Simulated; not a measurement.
Structure relaxation of LiC6

Method: DFT PBE, scalar-relativistic, plane waves, PAW. Cutoff 420 eV, Γ-centred k mesh, Gaussian smearing, no spin polarisation in the final step.

The start is a database structure of LiC6, space group P6/mmm (No. 191).

```
Li C
1.0
     4.30693    0.00000    0.00000
    -2.15347    3.72991    0.00000
     0.00000    0.00000    3.64950
Li C
1 6
Direct
  0.00000 0.00000 0.00000
  0.00000 0.33361 0.50000
  0.66639 0.66639 0.50000
  0.33361 0.00000 0.50000
  0.00000 0.66639 0.50000
  0.33361 0.33361 0.50000
  0.66639 0.00000 0.50000
```

Steps on the 12×12×10 mesh (7 atoms). 4 of 8 steps are shown, and the free energy counts from the last. Trial steps that were taken back and renewals of the plane-wave basis can be among the rows.

| step | ΔF (meV/atom) | V (Å³/atom) | P (GPa) | largest force component (eV/Å) |
| --- | --- | --- | --- | --- |
| 1 | 2.4 | 8.38 | 3.56 | 0.012 |
| 2 | 1.2 | 8.50 | 1.42 | 0.016 |
| 4 | 0.1 | 8.63 | 0.20 | 0.004 |
| 8 | 0.0 | 8.68 | 0.00 | 0.000 |

A final relaxation ran on a 12×12×10 mesh. The relaxed crystal, P6/mmm (No. 191):

```cif
data_structure
_symmetry_space_group_name_H-M 'P6/mmm'
_symmetry_Int_Tables_number 191
_cell_length_a 4.3238
_cell_length_b 4.3238
_cell_length_c 3.7525
_cell_angle_alpha 90.000
_cell_angle_beta 90.000
_cell_angle_gamma 120.000
_cell_volume 60.75
loop_
_atom_site_label
_atom_site_type_symbol
_atom_site_symmetry_multiplicity
_atom_site_Wyckoff_symbol
_atom_site_fract_x
_atom_site_fract_y
_atom_site_fract_z
_atom_site_occupancy
Li1 Li 1 a 0.00000 0.00000 0.00000 1
C1 C 6 k 0.00000 0.33359 0.50000 1
```

For LiC6, the volume per atom is 8.68 Å³, the density is 2.16 g/cm³ and the energy over the elements is -0.01 eV/atom. The gap on the 12×12×10 mesh is 0 eV (a metal).

The zero of energy is the elements' standard structures at the same level; no fitted shifts are applied.

The final run used a 12×12×10 mesh on its 7-atom cell and 0.10 eV smearing. For metals, differences of a few meV/atom aren't resolved.

A structure relaxed within its symmetry needn't be a true minimum.

Cost: 2 runs of about 1 core-minutes in all, on Intel Xeon Platinum 8488C (Sapphire Rapids) (shared hosts).